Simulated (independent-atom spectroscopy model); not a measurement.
**TiZnO₃: electron backscattering and penetration**

Material: TiZnO₃, density 5.008 g/cm³ (from a DFT-relaxed cell). Monte Carlo simulation with 6000 electron tracks, free-atom Dirac elastic cross sections and the Joy-Luo stopping power; no straggling, secondaries or channelling.

Input settings:

```yaml
task: "sem"
elements: ["Ti", "Zn", "O"]
counts: [1, 1, 3]
density: 5.008   # g/cm^3
beam_energy: [20, 30, 50]   # keV
tilt: 30   # deg
```

Beam tilt 30° from the normal.

| beam (keV) | backscatter coefficient | mean exit energy / beam energy | depth holding 99 % of tracks (nm) | median deposition depth (nm) | radius holding 90 % of exits (nm) |
| --- | --- | --- | --- | --- | --- |
| 20 | 0.27 | 0.67 | 1700 | 550 | 1100 |
| 30 | 0.27 | 0.67 | 3400 | 1100 | 2200 |
| 50 | 0.27 | 0.67 | 8200 | 2700 | 5200 |

Run: 1.9 s of CPU time on 1 thread of Intel(R) Xeon(R) Processor @ 2.60GHz (shared host), peak memory 0.87 GiB.
